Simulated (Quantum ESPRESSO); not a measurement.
BW:

```
CELL_PARAMETERS angstrom
1.58091 -4.24112 0.00000
1.58091 4.24112 0.00000
0.00000 0.00000 3.09513
ATOMIC_POSITIONS crystal
W 0.14461 0.85539 0.25000
W 0.85539 0.14461 0.75000
B 0.43898 0.56102 0.25000
B 0.56102 0.43898 0.75000
```

The cell comes from a database or a generator and needn't be the stable form of this composition.

Base run:

```yaml
Program: Quantum ESPRESSO 7.5
Functional: PBEsol
Potentials_or_basis: GBRV 1.5 PBEsol
Cutoff: 762 eV
Density_cutoff: 6095 eV
k_mesh: 9 × 9 × 9
Occupations: fermi-dirac, width 0.05 eV
Spin: no spin polarisation
Hubbard_terms: W d U = 1 eV
```

Its results: band gap on the k mesh none (metal or under the smearing width); pressure -5.9 GPa; largest force 0.089 eV/Å.

Task: The run is repeated on the same cell with these changes: hubbard terms from W d U = 1 eV to W d U = 4 eV. What comes out?

Result: Band gap on the k mesh none (metal or under the smearing width); pressure -13.3 GPa; largest force 0.240 eV/Å.

Caveats: U without spin polarisation on a metal has little footing; the U is typed as a test and isn't derived for this compound.

Not every run made on this cell is shown here.

Of two timed runs behind this (PBEsol+U single point; inputs of 4 atoms), the shorter needed 81 s of wall time and the longer 82 s, on 2 MPI ranks of Arm Neoverse V2. Launch command of the longer: `OMP_NUM_THREADS=1 mpirun -n 2 pw.x -nk 2 -in pw.in > pw.out`. The hosts were shared with other jobs.
